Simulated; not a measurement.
The system is ZrO2.

```
CELL_PARAMETERS angstrom
5.42060 0.10841 0.00000
-1.83670 5.02964 0.00000
-1.75963 -2.52001 4.88659
ATOMIC_POSITIONS crystal
Zr 0.50000 0.00000 0.00000
Zr 0.68254 0.81711 0.49966
Zr 0.31746 0.18289 0.50034
O 0.32644 0.82661 0.23045
O 0.87397 0.03165 0.28554
O 0.46460 0.62533 0.71211
O 0.12603 0.96835 0.71446
O 0.53540 0.37467 0.28789
O 0.67356 0.17339 0.76955
```

The cell comes from a database or a generator and needn't be the stable form of this composition.

The cell isn't the ideal one: strained by +4 %.

- Program: an electronic-structure code
- Task: relaxation of the atoms
- Functional: PBE
- Potentials or basis: built-in PAW
- Cutoff: 420 eV (not typed: the program's choice for these potentials)
- k mesh: 5 × 5 × 5
- Occupations: fermi-dirac, width 0.05 eV
- Spin: no spin polarisation

At the start: volume 14.91 Å³/atom.

**Question.** Where does the relaxation end?

**Answer.** Over 5 steps the energy falls by 2.2 meV/atom; space group P-1 (No. 2, to 0.05 Å).

Step by step:
| step | energy change (eV) | largest force (eV/Å) |
| --- | --- | --- |
| 1 | 0.0000 | 0.4822 |
| 2 | -0.0161 | 0.1940 |
| 3 | -0.0195 | 0.0600 |
| 4 | -0.0200 | 0.0312 |
| 5 | -0.0201 | 0.0044 |

Final structure:
```yaml
crystal:
  lattice:
    - [5.42060, 0.10841, 0.00000]
    - [-1.83670, 5.02964, 0.00000]
    - [-1.75963, -2.52001, 4.88659]
  atoms:
    - { symbol: Zr, position: [0.50000, 0.00000, 0.00000] }
    - { symbol: Zr, position: [0.68640, 0.81800, 0.50268] }
    - { symbol: Zr, position: [0.31360, 0.18200, 0.49732] }
    - { symbol: O, position: [0.32776, 0.82532, 0.22738] }
    - { symbol: O, position: [0.87319, 0.03288, 0.28807] }
    - { symbol: O, position: [0.47050, 0.62627, 0.71353] }
    - { symbol: O, position: [0.12681, 0.96712, 0.71193] }
    - { symbol: O, position: [0.52950, 0.37373, 0.28647] }
    - { symbol: O, position: [0.67224, 0.17468, 0.77262] }
```

Caveat: the pressure holds a Pulay correction of +0.5 GPa for the finite cutoff; the thresholds are loose for stress.

A run of the PBE relaxation behind this (9 atoms in its input) took 20 s of wall time on 4 threads of Intel Xeon 6975P-C (Granite Rapids), with a peak memory of 0.69 GiB. The command was `dft run input.yaml --threads 4 --pin off --max-ram 11264MiB --backend cpu --events-out ev --progress --plain --runs-dir out`. The host was shared, so the time is rough. The program was a development build.
